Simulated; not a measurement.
Al3Ru2: how the energy converges with the cutoff

Al3Ru2, P1, a = 7.434 Å, b = 7.338 Å, c = 7.377 Å, α, β, γ = 155.5°, 156.4°, 34.0°. The program: PBE, PAW, cutoff varied, Γ-centred 10×10×12 mesh on 5 atoms, Gaussian smearing 0.10 eV; no spin polarisation. Single points at one geometry with displaced atoms, the cutoff alone changed; ΔE is the energy at zero smearing over the run at 600 eV. The runs up to 350 eV lie under the cutoff recommended for these PAW datasets.

| cutoff (eV) | ΔE (meV/atom) |
| --- | --- |
| 200 | 3718.49 |
| 250 | 657.73 |
| 300 | 89.87 |
| 350 | 9.71 |
| 420 | ? |

Problem. Assume ΔE falls exponentially with the cutoff, fit y = ln ΔE against x, the cutoff in eV, to the other rows, and predict the missing value.

Solution. y = 8.221, 6.489, 4.498, 2.273. Means x = 275.0, y = 5.3703; Σ(Δx)² = 12500, ΣΔxΔy = -495.9; the slope is their ratio. y = 16.28 − 0.03967 x, a factor of ten per 58 eV. At 420 eV this gives ΔE = 0.68 meV/atom. The run gave 1.45, a ratio of 0.47. Between neighbouring rows the decay runs from a factor of ten per 52 eV to one per 85 eV, so one exponential is only a rough guide.

Cost: 6 runs of about 6.5 core-minutes in all, on Intel Xeon Processor @ 2.70GHz (shared hosts).